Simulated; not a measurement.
A crystal relaxed with r2SCAN has space group Fdd2 (No. 43) and a = 10.518 Å, b = 10.598 Å, c = 6.945 Å.

| atom | site | x | y | z |
| --- | --- | --- | --- | --- |
| K | 8a | 0.0000 | 0.0000 | 0.2469 |
| H | 16b | 0.0660 | 0.2149 | 0.8797 |
| Xx | 8a | 0.0000 | 0.0000 | 0.7664 |
| O | 16b | 0.7844 | 0.3661 | 0.6317 |
| O | 16b | 0.8650 | 0.2160 | 0.3785 |

The r2SCAN gap is direct at Γ: 6.28 eV. With HSE06 the valence top lies at T and the conduction bottom at Γ, 7.420 eV higher; the smallest vertical gap, at Γ, is 7.423 eV. Least and direct gap differ so little that the kind isn't settled. Meshes: r2SCAN 6×6×6, HSE06 4×4×4. r2SCAN's ε∞ is 2.3 along x and y, 2.2 along z.

**Question.** Which element is Xx?
A. As
B. N
C. P
D. Bi

**Answer.** C. Xx is P: KPO4H2 (Fdd2) from a database of computed structures. K is surrounded by 8 O at 2.79–2.94 Å; H is surrounded by 2 O at 1.03–1.49 Å; P is surrounded by 4 O at 1.51–1.58 Å; O is surrounded by 1 H at 1.49 Å and 1 P at 1.51 Å and 2 K at 2.79–2.84 Å; O is surrounded by 1 H at 1.03 Å and 1 P at 1.58 Å and 2 K at 2.84–2.94 Å.

No spin polarisation and no zero-point or thermal motion.

The meshes of the hybrids are coarse, so their gaps aren't converged to the digits shown.

For a response run the program warns that the ground state's bands aren't all converged, so ε∞ carries an extra error.

Run times: 7 timed runs behind this (inputs of 16 atoms) needed 16 s to 1.9 min of wall time each (median 78 s), on one NVIDIA H100 GPU, with 2 threads of AMD EPYC 7R13 (Zen 3). Of these: r2SCAN single point, 16 s; r2SCAN relaxation, 59 s; HSE06 single point, 1.7 min. Each time covers all that its run computed. The hosts were shared, so the times are rough. The program was a development build.
